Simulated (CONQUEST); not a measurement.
Crystal: BP.

```
P B
1.0
     3.20885    0.00000    0.00000
     0.00000    3.20885    0.00000
     0.00000    0.00000    4.53800
P B
2 2
Direct
  0.00000 0.50000 0.25000
  0.50000 0.00000 0.75000
  0.00000 0.00000 0.00000
  0.50000 0.50000 0.50000
```

* Program: CONQUEST 1.3
* Task: single point
* Functional: PBE
* Potentials or basis: PseudoDojo NC PBE, SZP, grid cutoff 120 Ha
* k mesh: 8 × 8 × 6
* Occupations: fermi-dirac, width 0.05 eV
* Spin: no spin polarisation

On this cell: pressure 10.8 GPa; largest force zero by symmetry; band gap on the k mesh 1.46 eV.

The same run follows on a disturbed copy (atoms moved at random, drawn with an rms of 0.05 Å):

```
CELL_PARAMETERS angstrom
3.20885 0.00000 0.00000
0.00000 3.20885 0.00000
0.00000 0.00000 4.53800
ATOMIC_POSITIONS crystal
P 0.49849 0.99955 0.75510
P 0.99849 0.49955 0.25510
B 0.49720 0.49063 0.49967
B 0.99720 0.99063 0.99967
```

Problem. What does the disturbed cell give?

Solution. The energy moves by +7.7 meV/atom; pressure 10.7 GPa; largest force 0.799 eV/Å; band gap on the k mesh 1.10 eV.

Forces in eV/Å, atoms in the order of the input:
```
P   -0.100 -0.594 -0.524
P   -0.100 -0.594 -0.524
B    0.097  0.590  0.526
B    0.097  0.590  0.526
```

Caveats: the atomic basis is small; the basis of atomic orbitals isn't converged, which shifts pressures, moduli and gaps; the run breaks the cell's symmetry a little (some runs); the box holds several primitive cells, so bands are folded and the points are those of the box's own zone (some runs).

A k mesh can miss the band edges.

Of two timed runs behind this (PBE single point), the shorter took 23 s of wall time and the longer 37 s, on one thread of AMD EPYC 7R13 (Zen 3) or Intel Xeon 6975P-C (Granite Rapids). Launch command: `Conquest`. The hosts were shared with other jobs, which can slow a run.
